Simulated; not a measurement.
# One atom moved along a line in MoP$_{2}$

Level of theory: DFT PBEsol, scalar-relativistic, plane waves, PAW. Cutoff 420 eV, Γ-centred 16×16×10 k-points, Gaussian smearing of 0.15 eV. No spin polarisation. Energies are free energies at this smearing, counted from the undisturbed cell; pressure is positive in compression.

The undisturbed cell (relaxed at this level; it needn't be the usual structure):

```
Mo P
1.0
     1.56197   -5.56966    0.00000
     1.56197    5.56966    0.00000
     0.00000    0.00000    4.95324
Mo P
2 4
Direct
  0.90678 0.09322 0.49768
  0.09322 0.90678 0.99768
  0.56990 0.43010 0.37992
  0.43010 0.56990 0.87992
  0.29680 0.70320 0.19740
  0.70320 0.29680 0.69740
```

Atom 1 (Mo) is moved by x along the Cartesian unit vector (-0.633, -0.737, -0.237); the cell and all other atoms stay fixed. The cell is metallic on the mesh throughout.

| x (Å) | ΔE (meV/cell) |
| --- | --- |
| -0.6000 | 3006.8 |
| -0.4000 | 1347.7 |
| -0.2000 | 346.8 |
| 0.0000 | 0.0 |
| 0.4000 | 1758.5 |
| 0.6000 | 4524.0 |

Predict the force along x on the moved atoms (eV/Å) at each point.

```csv
x (Å),force along x on the moved atoms (eV/Å)
-0.6000,9.95
-0.4000,6.63
-0.2000,3.40
0.0000,-0.01
0.4000,-9.79
0.6000,-18.68
```

Cost: 6 runs of about 8.2 core-minutes in all, on AMD EPYC 9R45 (Zen 5) (shared hosts).